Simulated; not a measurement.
Ti and its substituted relatives

Theory: DFT PBEsol, scalar-relativistic, plane waves, PAW. Settings: 420 eV cutoff, 12×12×14 k-mesh, Gaussian smearing of 0.10 eV, no spin polarisation.

Starting point, cell and atoms relaxed:

```
CELL_PARAMETERS angstrom
4.51529 0.00000 0.00000
-2.25765 3.91036 0.00000
0.00000 0.00000 2.79879
ATOMIC_POSITIONS crystal
Ti 0.00000 0.00000 0.00000
Ti 0.33333 0.66667 0.50000
Ti 0.66667 0.33333 0.50000
```

Each substitution replaces an element on all its sites; cell and atoms are then relaxed within the symmetry of the start. The crystals needn't be the stable forms of their compositions. Lengths are those of the primitive cell. Mesh and smearing follow each crystal's size and gap, and all runs are without spin polarisation.

Energies of formation count from the elements' standard states in the same functional (gases as molecules, bromine and mercury as crystals, carbon as graphite, phosphorus as black phosphorus), at zero temperature and without zero-point motion.

Spin-orbit coupling is left out, which matters for the bands and energies of heavy elements.

| change | formula | V (Å³/atom) | a (Å) | b (Å) | c (Å) | gap (eV) | space group | ΔH_f (eV/atom) |
| --- | --- | --- | --- | --- | --- | --- | --- | --- |
| none | Ti | 16.47 | 4.515 | 4.515 | 2.799 | metal | P6/mmm (191) | -0.014 |
| Ti→Hf | Hf | 21.38 | 4.919 | 4.919 | 3.061 | metal | P6/mmm (191) | 0.033 |
| Ti→Ge | Ge | 18.30 | 4.720 | 4.720 | 2.846 | metal | P6/mmm (191) | 0.265 |
| Ti→Pb | Pb | 30.20 | 5.606 | 5.606 | 3.329 | metal | P6/mmm (191) | 0.049 |
| Ti→Zr | Zr | 22.20 | 4.972 | 4.972 | 3.111 | metal | P6/mmm (191) | -0.009 |
| Ti→Si | Si | 14.38 | 4.384 | 4.384 | 2.591 | metal | P6/mmm (191) | 0.376 |
| Ti→Ru | Ru | 13.64 | 4.221 | 4.221 | 2.652 | metal | P6/mmm (191) | 0.281 |

Cost: 14 of the runs behind this took 0.85 to 94 s of wall time each (median 19 s), on 1 to 4 threads of Intel Xeon 6975P-C (Granite Rapids) or Intel Xeon Platinum 8259CL (Skylake/Cascade Lake), where recorded. Launch command of the longest: `dft run input.yaml --threads 1 --pin off --max-ram 2560MiB --backend cpu --events-out ev --progress --plain --runs-dir out`. Some hosts were shared, and the program was a development build.
